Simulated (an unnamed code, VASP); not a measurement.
**CaF2: VASP beside the unnamed code**

Contents of POSCAR:

```
CaF2
1.0
    3.6886799345      0.0000000000      0.0000000000
    0.0000000000      3.6886799345      0.0000000000
    0.0000000000      0.0000000000      3.0191456114
Ca F
1 2
Direct
    0.0000000000      0.0000000000      0.5000000000
    0.0000000000      0.5000000000      0.0000000000
    0.5000000000      0.0000000000      0.0000000000
```

The input INCAR.step1:

```
SYSTEM = CaF2
PREC = Accurate ; ENCUT = 520
ISMEAR = 0 ; SIGMA = 0.02
LREAL = .FALSE. ; LASPH = .TRUE.
NELM = 80 ; NBANDS = 19
GGA = PE ; ALGO = Normal
EDIFF = 1E-4 ; LWAVE = .TRUE.
LCHARG = .FALSE.
```

INCAR.step2

```
SYSTEM = CaF2
PREC = Accurate ; ENCUT = 520
EDIFF = 1E-6 ; ISMEAR = 0
SIGMA = 0.02 ; LREAL = .FALSE.
LASPH = .TRUE. ; NELM = 80
ALGO = Normal ; ISIF = 2
LWAVE = .FALSE. ; LCHARG = .FALSE.
METAGGA = R2SCAN ; LMIXTAU = .TRUE.
NBANDS = 19 ; ISTART = 1
```

KPOINTS

```
regular mesh
0
G
  6 6 8
  0 0 0
```

Input for the unnamed code:

```yaml
crystal:
  lattice:
    - [3.6886799345, 0.0, 0.0]
    - [0.0, 3.6886799345, 0.0]
    - [0.0, 0.0, 3.0191456114]
  atoms:
    - { symbol: Ca, position: [0.0, 0.0, 0.5] }
    - { symbol: F, position: [0.0, 0.5, 0.0] }
    - { symbol: F, position: [0.5, 0.0, 0.0] }
basis:
  ecutwfc: 500
kpoints:
  mp_grid: { grid: [6, 6, 8] }
hamiltonian:
  xc: r2scan
scf:
  occupations: { method: gaussian, width: 0.02 }
output:
  forces: true
  stress: true
  eigenvalues: true
```

Alike in both runs: task single point; functional r2SCAN; k mesh 6 × 6 × 8; occupations gaussian, width 0.02 eV; no spin polarisation.

```csv
,VASP,unnamed code
version,VASP 6.6.1,unnamed code
potentials or method,"VASP PAW PBE potentials, release 64 (Ca_sv, F)","scalar-relativistic, plane waves, PAW"
plane-wave cutoff (eV),520,500
valence electrons in the cell,24,24
```

```tsv
	VASP	unnamed code	unnamed code less VASP
gap on the k mesh at the Fermi level (eV)	5.75	5.76	+0.009
least direct gap on the mesh (eV)	6.36	6.37	+0.006
pressure (GPa)	-0.3	-0.8	-0.52
largest component of the traceless stress (GPa)	1.94	2.14	+0.194
```

Caveats: the PAW data sets were made with another functional, which shifts forces and pressure a little (VASP). A k mesh can miss the band edges.

Run times:

|  | VASP | unnamed code |
| --- | --- | --- |
| wall time | not given | 8 s |
| run on | 1 core | 1 thread |
| processor | Intel Xeon Platinum 8559C (Emerald Rapids) | not recorded |
| launch command | `mpirun -np 1 vasp_std > vasp.out` | `dft run input.yaml --threads 1 --pin off --max-ram 1331MiB --backend cpu --events-out ev --progress --plain --runs-dir out` |

Each time is that of a single run on a host shared with other jobs, which can slow it. A time includes anything else that the run computed. The unnamed code was a development build. These times show the scale of the cost.
